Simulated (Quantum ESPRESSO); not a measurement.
# NbRu (C2/m) in Quantum ESPRESSO: a series of runs

Runs on NbRu. Level: PBEsol. Tasks: band structure.

Everything below comes from runs of Quantum ESPRESSO 7.5. Logs are shortened: lines on timing, memory, paths and dates and some standing lists are left out, and cuts for length are marked.

### 1 The structure

The structure is monoclinic, space group C2/m (No. 12). Conventional cell: a = 4.658 Å, b = 3.274 Å, c = 4.237 Å, α = 90.00°, β = 90.20°, γ = 90.00°. Ru (site symmetry 2/m) is surrounded by 4 Nb at 2.68 Å and 4 Ru at 2.85 Å. Nb (site symmetry 2/m) is surrounded by 4 Ru at 2.68 Å and 4 Nb at 2.85 Å.

The cell comes from a database or a generator and needn't be the stable form of this composition.

### 2 Band structure, PBEsol

pw.in

```
&CONTROL
  calculation = 'scf'
  prefix = 'pwscf'
  outdir = './tmp'
  pseudo_dir = './pseudo'
  tprnfor = .true.
  tstress = .true.
  disk_io = 'low'
/
&SYSTEM
  ibrav = 0
  celldm(1) = 8
  nat = 2
  ntyp = 2
  ecutwfc = 84
  nbnd = 22
  occupations = 'smearing'
  smearing = 'fd'
  degauss = 0.00367493
/
&ELECTRONS
  conv_thr = 4d-10
  electron_maxstep = 120
  mixing_beta = 0.5
/
ATOMIC_SPECIES
Ru   101.0700 Ru.upf
Nb    92.9064 Nb.upf
CELL_PARAMETERS alat
  0.5501307511018  -0.3867147352222   0.0000000000000
  0.5501307511018   0.3867147352222   0.0000000000000
 -0.0034219560106   0.0000000000000   1.0008667543453
ATOMIC_POSITIONS crystal
Ru     0.5000000000    0.5000000000    0.5000000000
Nb     0.0000000000    0.0000000000    0.0000000000
K_POINTS automatic
10 10 6 0 0 0
```

pp_density.in

```
&INPUTPP
  prefix = 'pwscf'
  outdir = './tmp'
  filplot = 'density.dat'
  plot_num = 0
/
&PLOT
  nfile = 1
  filepp(1) = 'density.dat'
  iflag = 3
  output_format = 6
  fileout = 'density.cube'
/
```

pp_potential.in

```
&INPUTPP
  prefix = 'pwscf'
  outdir = './tmp'
  filplot = 'potential.dat'
  plot_num = 11
/
&PLOT
  nfile = 1
  filepp(1) = 'potential.dat'
  iflag = 3
  output_format = 6
  fileout = 'potential.cube'
/
```

pp_elf.in

```
&INPUTPP
  prefix = 'pwscf'
  outdir = './tmp'
  filplot = 'elf.dat'
  plot_num = 8
/
&PLOT
  nfile = 1
  filepp(1) = 'elf.dat'
  iflag = 3
  output_format = 6
  fileout = 'elf.cube'
/
```

bands.in

```
&CONTROL
  calculation = 'bands'
  prefix = 'pwscf'
  outdir = './tmp'
  pseudo_dir = './pseudo'
  disk_io = 'low'
  verbosity = 'high'
/
&SYSTEM
  ibrav = 0
  celldm(1) = 8
  nat = 2
  ntyp = 2
  ecutwfc = 84
  nbnd = 22
  occupations = 'smearing'
  smearing = 'fd'
  degauss = 0.00367493
/
&ELECTRONS
  conv_thr = 1d-08
  electron_maxstep = 120
  mixing_beta = 0.5
  diago_full_acc = .true.
  startingwfc = 'random'
/
ATOMIC_SPECIES
Ru   101.0700 Ru.upf
Nb    92.9064 Nb.upf
CELL_PARAMETERS alat
  0.5501307511018  -0.3867147352222   0.0000000000000
  0.5501307511018   0.3867147352222   0.0000000000000
 -0.0034219560106   0.0000000000000   1.0008667543453
ATOMIC_POSITIONS crystal
Ru     0.5000000000    0.5000000000    0.5000000000
Nb     0.0000000000    0.0000000000    0.0000000000
K_POINTS crystal
60
 0.0000000000  0.0000000000  0.0000000000 1
 0.0714088827  0.0714088827 -0.1323802022 1
 0.1428177654  0.1428177654 -0.2647604044 1
 0.2142266482  0.2142266482 -0.3971406066 1
 0.2856355309  0.2856355309 -0.5295208088 1
 0.3570444136  0.3570444136 -0.6619010109 1
 0.4284532963  0.4284532963 -0.7942812131 1
 0.4998621790  0.4998621790 -0.9266614153 1
 0.4148184836  0.4148184836 -1.0673164691 1
 0.3297747881  0.3297747881 -1.2079715229 1
 0.2447310927  0.2447310927 -1.3486265766 1
 0.2957848742  0.2957848742 -1.1789012613 1
 0.3468386556  0.3468386556 -1.0091759460 1
 0.3978924371  0.3978924371 -0.8394506306 1
 0.4489462185  0.4489462185 -0.6697253153 1
 0.5000000000  0.5000000000 -0.5000000000 1
 0.6269279828  0.3730720172 -0.5000000000 1
 0.3730720172 -0.3730720172  0.5000000000 1
 0.3108933477 -0.3108933477  0.5000000000 1
 0.2487146781 -0.2487146781  0.5000000000 1
 0.1865360086 -0.1865360086  0.5000000000 1
 0.1243573391 -0.1243573391  0.5000000000 1
 0.0621786695 -0.0621786695  0.5000000000 1
 0.0000000000  0.0000000000  0.5000000000 1
 0.0838881406  0.0838881406  0.4994781940 1
 0.1677762812  0.1677762812  0.4989563880 1
 0.2516644218  0.2516644218  0.4984345820 1
 0.3355525624  0.3355525624  0.4979127760 1
 0.4194407030  0.4194407030  0.4973909700 1
 0.5033288436  0.5033288436  0.4968691640 1
 0.5872169842  0.5872169842  0.4963473580 1
 0.6711051248  0.6711051248  0.4958255520 1
 0.7549932654  0.7549932654  0.4953037460 1
 0.7552689073  0.7552689073  0.3486265766 1
 0.2450067346 -0.7549932654 -0.4953037460 1
 0.3300504301 -0.6699495699 -0.3546486922 1
 0.4150941255 -0.5849058745 -0.2139936385 1
 0.5001378210 -0.4998621790 -0.0733385847 1
 0.5000000000 -0.5000000000  0.0000000000 1
 0.4375000000 -0.4375000000  0.0000000000 1
 0.3750000000 -0.3750000000  0.0000000000 1
 0.3125000000 -0.3125000000  0.0000000000 1
 0.2500000000 -0.2500000000  0.0000000000 1
 0.1875000000 -0.1875000000  0.0000000000 1
 0.1250000000 -0.1250000000  0.0000000000 1
 0.0625000000 -0.0625000000  0.0000000000 1
 0.0000000000  0.0000000000  0.0000000000 1
 0.0714285714  0.0000000000 -0.0714285714 1
 0.1428571429  0.0000000000 -0.1428571429 1
 0.2142857143  0.0000000000 -0.2142857143 1
 0.2857142857  0.0000000000 -0.2857142857 1
 0.3571428571  0.0000000000 -0.3571428571 1
 0.4285714286  0.0000000000 -0.4285714286 1
 0.5000000000  0.0000000000 -0.5000000000 1
 0.5000000000  0.0000000000  0.0000000000 1
 0.4000000000  0.0000000000  0.0000000000 1
 0.3000000000  0.0000000000  0.0000000000 1
 0.2000000000  0.0000000000  0.0000000000 1
 0.1000000000  0.0000000000  0.0000000000 1
 0.0000000000  0.0000000000  0.0000000000 1
```

Potentials or basis: PseudoDojo 0.4.1 SR PBEsol standard.

Run with:

```
OMP_NUM_THREADS=1 mpirun -n 2 pw.x -nk 2 -in pw.in > pw.out
OMP_NUM_THREADS=1 mpirun -n 1 pp.x -in pp_density.in > pp_density.out
OMP_NUM_THREADS=1 mpirun -n 1 pp.x -in pp_potential.in > pp_potential.out
OMP_NUM_THREADS=1 mpirun -n 1 pp.x -in pp_elf.in > pp_elf.out
OMP_NUM_THREADS=1 mpirun -n 2 pw.x -nk 2 -in bands.in > bands.out
```

pw.out:

```text
This program is part of the open-source Quantum ESPRESSO suite
     for quantum simulation of materials; please cite
[... 13 lines left out ...]
     --------------------
     sticks:   dense  smooth     PW     G-vecs:    dense   smooth      PW
     Sum         723     723    221                22663    22663    3863

     Using Slab Decomposition

     bravais-lattice index     =            0
     lattice parameter (alat)  =       8.0000  a.u.
     unit-cell volume          =     218.0383 (a.u.)^3
     number of atoms/cell      =            2
     number of atomic types    =            2
     number of electrons       =        29.00
     number of Kohn-Sham states=           22
     kinetic-energy cutoff     =      84.0000  Ry
     charge density cutoff     =     336.0000  Ry
     scf convergence threshold =      4.0E-10
     mixing beta               =       0.5000
     number of iterations used =            8  plain     mixing
     Exchange-correlation= PBESOL
                           (   1   4  10   8   0   0   0)

     celldm(1)=   8.000000  celldm(2)=   0.000000  celldm(3)=   0.000000
     celldm(4)=   0.000000  celldm(5)=   0.000000  celldm(6)=   0.000000

     crystal axes: (cart. coord. in units of alat)
               a(1) = (   0.550131  -0.386715   0.000000 )
               a(2) = (   0.550131   0.386715   0.000000 )
               a(3) = (  -0.003422   0.000000   1.000867 )

     reciprocal axes: (cart. coord. in units 2 pi/alat)
               b(1) = (  0.908875 -1.292943  0.003107 )
               b(2) = (  0.908875  1.292943  0.003107 )
               b(3) = ( -0.000000  0.000000  0.999134 )

     PseudoPot. # 1 for Ru read from file:
     Ru.upf
     Pseudo is Norm-conserving + core correction, Zval = 16.0
     Generated using ONCVPSP code by D. R. Hamann
     Using radial grid of 1584 points,  6 beta functions with:
                l(1) =   0
                l(2) =   0
                l(3) =   1
                l(4) =   1
                l(5) =   2
                l(6) =   2

     PseudoPot. # 2 for Nb read from file:
     Nb.upf
     Pseudo is Norm-conserving + core correction, Zval = 13.0
     Generated using ONCVPSP code by D. R. Hamann
     Using radial grid of 1660 points,  6 beta functions with:
                l(1) =   0
                l(2) =   0
                l(3) =   1
                l(4) =   1
                l(5) =   2
                l(6) =   2

     atomic species   valence    mass     pseudopotential
     Ru               16.00   101.07000     Ru( 1.00)
     Nb               13.00    92.90640     Nb( 1.00)

      4 Sym. Ops., with inversion, found

   Cartesian axes

     site n.     atom                  positions (alat units)
         1        Ru     tau(   1) = (   0.5484198   0.0000000   0.5004334  )
         2        Nb     tau(   2) = (   0.0000000   0.0000000   0.0000000  )

     number of k points=   172  Fermi-Dirac smearing, width (Ry)=  0.0037

     Number of k-points >= 100: set verbosity='high' to print them.

     Dense  grid:    22663 G-vectors     FFT dimensions: (  32,  32,  48)

     Initial potential from superposition of free atoms

     starting charge      28.9972, renormalised to      29.0000
     Starting wfcs are   20 randomized atomic wfcs +    2 random wfcs

     Self-consistent Calculation

     iteration #  1     ecut=    84.00 Ry     beta= 0.50
     Davidson diagonalization with overlap
     ethr =  1.00E-02,  avg # of iterations =  3.2

     Threshold (ethr) on eigenvalues was too large:
     Diagonalizing with lowered threshold

     Davidson diagonalization with overlap
     ethr =  8.58E-04,  avg # of iterations =  1.0

     total energy              =    -326.50315049 Ry
     estimated scf accuracy    <       0.25759052 Ry

     iteration #  2     ecut=    84.00 Ry     beta= 0.50
     Davidson diagonalization with overlap
     ethr =  8.88E-04,  avg # of iterations =  2.0

     total energy              =    -326.44075080 Ry
     estimated scf accuracy    <       0.51290356 Ry

     iteration #  3     ecut=    84.00 Ry     beta= 0.50
     Davidson diagonalization with overlap
     ethr =  8.88E-04,  avg # of iterations =  1.9

     total energy              =    -326.51684691 Ry
     estimated scf accuracy    <       0.50010523 Ry

     iteration #  4     ecut=    84.00 Ry     beta= 0.50
     Davidson diagonalization with overlap
     ethr =  8.88E-04,  avg # of iterations =  1.0

     total energy              =    -326.55680585 Ry
     estimated scf accuracy    <       0.00118480 Ry

     iteration #  5     ecut=    84.00 Ry     beta= 0.50
     Davidson diagonalization with overlap
     ethr =  4.09E-06,  avg # of iterations =  4.8

     total energy              =    -326.55697521 Ry
     estimated scf accuracy    <       0.00006403 Ry

     iteration #  6     ecut=    84.00 Ry     beta= 0.50
     Davidson diagonalization with overlap
     ethr =  2.21E-07,  avg # of iterations =  1.8

     total energy              =    -326.55698185 Ry
     estimated scf accuracy    <       0.00000344 Ry

     iteration #  7     ecut=    84.00 Ry     beta= 0.50
     Davidson diagonalization with overlap
     ethr =  1.19E-08,  avg # of iterations =  2.0

     total energy              =    -326.55698242 Ry
     estimated scf accuracy    <       0.00000015 Ry

     iteration #  8     ecut=    84.00 Ry     beta= 0.50
     Davidson diagonalization with overlap
     ethr =  5.11E-10,  avg # of iterations =  2.1

     total energy              =    -326.55698244 Ry
     estimated scf accuracy    <          8.4E-09 Ry

     iteration #  9     ecut=    84.00 Ry     beta= 0.50
     Davidson diagonalization with overlap
     ethr =  2.89E-11,  avg # of iterations =  2.1

     total energy              =    -326.55698245 Ry
     estimated scf accuracy    <          1.3E-09 Ry

     iteration # 10     ecut=    84.00 Ry     beta= 0.50
     Davidson diagonalization with overlap
     ethr =  4.55E-12,  avg # of iterations =  1.5

     End of self-consistent calculation

     Number of k-points >= 100: set verbosity='high' to print the bands.

     the Fermi energy is    20.0115 ev

!    total energy              =    -326.55698245 Ry
     estimated scf accuracy    <          9.5E-11 Ry
     smearing contrib. (-TS)   =      -0.00137402 Ry
     internal energy E=F+TS    =    -326.55560842 Ry

     The total energy is F=E-TS. E is the sum of the following terms:
     one-electron contribution =     -59.33847332 Ry
     hartree contribution      =      47.95082836 Ry
     xc contribution           =     -59.86784682 Ry
     ewald contribution        =    -255.30011664 Ry

     convergence has been achieved in  10 iterations

     Forces acting on atoms (cartesian axes, Ry/au):

     atom    1 type  1   force =     0.00000000    0.00000000    0.00000000
     atom    2 type  2   force =     0.00000000    0.00000000    0.00000000

     Total force =     0.000000     Total SCF correction =     0.000000

     Computing stress (Cartesian axis) and pressure

          total   stress  (Ry/bohr**3)                   (kbar)     P=      -98.88
  -0.00069324   0.00000000   0.00001480         -101.98        0.00        2.18
   0.00000000  -0.00064490  -0.00000000            0.00      -94.87       -0.00
   0.00001480   0.00000000  -0.00067833            2.18        0.00      -99.79

=------------------------------------------------------------------------------=
   JOB DONE.
=------------------------------------------------------------------------------=
```

Wall time 2.4 min (2 MPI ranks of Arm Neoverse N1, shared host); peak memory 0.3 GiB.

What came out:

```
Free energy            : -4443.0341 eV
Pressure               : -9.9 GPa
Band gap on the k mesh : none (metal or under the smearing width)
```

Stress tensor (GPa, compression positive):
```
-10.20   0.00   0.22
  0.00  -9.49   0.00
  0.22   0.00  -9.98
```

Levels at the corners of the path, in eV from the Fermi level:
| point | band 11 | band 12 | band 13 | band 14 | band 15 | band 16 | band 17 | band 18 | band 19 | band 20 |
| --- | --- | --- | --- | --- | --- | --- | --- | --- | --- | --- |
| Γ | -3.52 | -2.47 | -1.60 | -0.60 | -0.22 | 0.72 | 2.56 | 2.80 | 3.01 | 5.04 |
| Y | -4.98 | -3.84 | 0.62 | 1.22 | 1.46 | 2.93 | 3.48 | 4.10 | 5.45 | 8.40 |
| F | -3.19 | -2.26 | -2.12 | -1.50 | -0.73 | 0.68 | 1.15 | 2.10 | 2.71 | 4.32 |
| L | -3.43 | -2.92 | -1.93 | -1.05 | -0.04 | 1.26 | 1.57 | 5.36 | 7.25 | 7.63 |
| I | -3.11 | -3.07 | -2.86 | -2.27 | 0.98 | 1.21 | 2.77 | 2.96 | 8.19 | 9.26 |
| I1 | -3.11 | -3.07 | -2.86 | -2.27 | 0.98 | 1.21 | 2.77 | 2.96 | 8.19 | 9.26 |
| Z | -2.97 | -1.84 | -1.46 | -0.90 | -0.67 | -0.36 | -0.21 | 1.89 | 2.02 | 2.70 |
| H | -2.81 | -2.19 | -1.55 | -1.55 | -1.53 | 0.46 | 1.15 | 1.23 | 2.85 | 3.79 |
| F1 | -3.19 | -2.26 | -2.12 | -1.50 | -0.73 | 0.68 | 1.15 | 2.10 | 2.71 | 4.32 |
| H1 | -2.81 | -2.19 | -1.55 | -1.55 | -1.53 | 0.46 | 1.15 | 1.23 | 2.85 | 3.79 |
| Y1 | -4.98 | -3.84 | 0.62 | 1.22 | 1.46 | 2.93 | 3.48 | 4.10 | 5.45 | 8.40 |
| X | -5.02 | -3.90 | 0.99 | 1.22 | 1.59 | 2.53 | 3.56 | 4.40 | 5.45 | 8.09 |
| Γ | -3.52 | -2.47 | -1.60 | -0.60 | -0.22 | 0.72 | 2.56 | 2.80 | 3.01 | 5.04 |
| N | -3.43 | -3.04 | -0.15 | 0.56 | 1.13 | 1.85 | 2.21 | 3.04 | 3.35 | 5.28 |
| M | -2.97 | -2.33 | -2.07 | -1.51 | -0.65 | 0.15 | 2.26 | 3.45 | 3.76 | 7.05 |
| Γ | -3.52 | -2.47 | -1.60 | -0.60 | -0.22 | 0.72 | 2.56 | 2.80 | 3.01 | 5.04 |

### 3 Band structure, PBEsol, spin-orbit coupling, no magnetisation

pw.in: that of step 2 with these lines changed.

```diff
@@ -15,3 +15,3 @@
   ecutwfc = 84
-  nbnd = 22
+  nbnd = 44
   occupations = 'smearing'
@@ -19,2 +19,4 @@
   degauss = 0.00367493
+  noncolin = .true.
+  lspinorb = .true.
 /
```

pp_density.in is that of step 2.

pp_potential.in is that of step 2.

bands.in: that of step 2 with these lines changed.

```diff
@@ -14,3 +14,3 @@
   ecutwfc = 84
-  nbnd = 22
+  nbnd = 44
   occupations = 'smearing'
@@ -18,2 +18,4 @@
   degauss = 0.00367493
+  noncolin = .true.
+  lspinorb = .true.
 /
```

Potentials or basis: PseudoDojo 0.4 FR PBEsol standard.

Run with:

```
OMP_NUM_THREADS=1 mpirun -n 2 pw.x -nk 2 -in pw.in > pw.out
OMP_NUM_THREADS=1 mpirun -n 1 pp.x -in pp_density.in > pp_density.out
OMP_NUM_THREADS=1 mpirun -n 1 pp.x -in pp_potential.in > pp_potential.out
OMP_NUM_THREADS=1 mpirun -n 2 pw.x -nk 2 -in bands.in > bands.out
```

pw.out:

```text
This program is part of the open-source Quantum ESPRESSO suite
     for quantum simulation of materials; please cite
[... 13 lines left out ...]
     --------------------
     sticks:   dense  smooth     PW     G-vecs:    dense   smooth      PW
     Sum         723     723    221                22663    22663    3863

     Using Slab Decomposition

     bravais-lattice index     =            0
     lattice parameter (alat)  =       8.0000  a.u.
     unit-cell volume          =     218.0383 (a.u.)^3
     number of atoms/cell      =            2
     number of atomic types    =            2
     number of electrons       =        29.00
     number of Kohn-Sham states=           44
     kinetic-energy cutoff     =      84.0000  Ry
     charge density cutoff     =     336.0000  Ry
     scf convergence threshold =      4.0E-10
     mixing beta               =       0.5000
     number of iterations used =            8  plain     mixing
     Exchange-correlation= PBESOL
[... 79 lines left out ...]

     Davidson diagonalization with overlap
     ethr =  8.58E-04,  avg # of iterations =  1.0

     total energy              =    -326.49519632 Ry
     estimated scf accuracy    <       0.25739313 Ry
[... 57 lines left out ...]
     iteration # 10     ecut=    84.00 Ry     beta= 0.50
     Davidson diagonalization with overlap
     ethr =  4.44E-12,  avg # of iterations =  1.5

     End of self-consistent calculation

     Number of k-points >= 100: set verbosity='high' to print the bands.

     the Fermi energy is    20.0238 ev

!    total energy              =    -326.54919532 Ry
     estimated scf accuracy    <          8.8E-11 Ry
     smearing contrib. (-TS)   =      -0.00135722 Ry
     internal energy E=F+TS    =    -326.54783810 Ry

     The total energy is F=E-TS. E is the sum of the following terms:
     one-electron contribution =     -59.27845073 Ry
     hartree contribution      =      47.92001497 Ry
     xc contribution           =     -59.88928570 Ry
     ewald contribution        =    -255.30011664 Ry

     convergence has been achieved in  10 iterations

     Forces acting on atoms (cartesian axes, Ry/au):

     atom    1 type  1   force =     0.00000000    0.00000000    0.00000000
     atom    2 type  2   force =     0.00000000    0.00000000    0.00000000

     Total force =     0.000000     Total SCF correction =     0.000000

     Computing stress (Cartesian axis) and pressure

          total   stress  (Ry/bohr**3)                   (kbar)     P=      -95.20
  -0.00067528   0.00000000   0.00001482          -99.34        0.00        2.18
  -0.00000000  -0.00061855   0.00000000           -0.00      -90.99        0.00
   0.00001482  -0.00000000  -0.00064768            2.18       -0.00      -95.28

=------------------------------------------------------------------------------=
   JOB DONE.
=------------------------------------------------------------------------------=
```

Wall time 11 min (2 MPI ranks of Arm Neoverse N1, shared host); peak memory 0.88 GiB.

What came out:

* Free energy: -4442.9281 eV
* Pressure: -9.5 GPa
* Band gap on the k mesh: none (metal or under the smearing width)

Stress tensor (GPa, compression positive):
```
-9.93  0.00  0.22
 0.00 -9.10  0.00
 0.22  0.00 -9.53
```

Levels at the corners of the path, in eV from the Fermi level:
```tsv
point	band 26	band 27	band 28	band 29	band 30	band 31	band 32	band 33	band 34	band 35
Γ	-1.61	-0.60	-0.60	-0.21	-0.21	0.73	0.73	2.55	2.55	2.80
Y	0.61	1.22	1.22	1.46	1.46	2.93	2.93	3.48	3.48	4.10
F	-2.13	-1.49	-1.49	-0.72	-0.72	0.67	0.67	1.16	1.16	2.10
L	-1.95	-1.04	-1.04	-0.04	-0.04	1.26	1.26	1.58	1.58	5.37
I	-2.85	-2.28	-2.28	0.98	0.98	1.21	1.21	2.76	2.76	2.97
I1	-2.85	-2.28	-2.28	0.98	0.98	1.21	1.21	2.76	2.76	2.97
Z	-1.47	-0.90	-0.90	-0.68	-0.68	-0.33	-0.33	-0.22	-0.22	1.89
H	-1.63	-1.59	-1.59	-1.41	-1.41	0.46	0.46	1.15	1.15	1.25
F1	-2.13	-1.49	-1.49	-0.72	-0.72	0.67	0.67	1.16	1.16	2.10
H1	-1.63	-1.59	-1.59	-1.41	-1.41	0.46	0.46	1.15	1.15	1.25
Y1	0.61	1.22	1.22	1.46	1.46	2.93	2.93	3.48	3.48	4.10
X	0.98	1.21	1.21	1.58	1.58	2.54	2.54	3.57	3.57	4.41
Γ	-1.61	-0.60	-0.60	-0.21	-0.21	0.73	0.73	2.55	2.55	2.80
N	-0.16	0.56	0.56	1.11	1.11	1.84	1.84	2.22	2.22	3.04
M	-2.07	-1.51	-1.51	-0.65	-0.65	0.16	0.16	2.27	2.27	3.45
Γ	-1.61	-0.60	-0.60	-0.21	-0.21	0.73	0.73	2.55	2.55	2.80
```
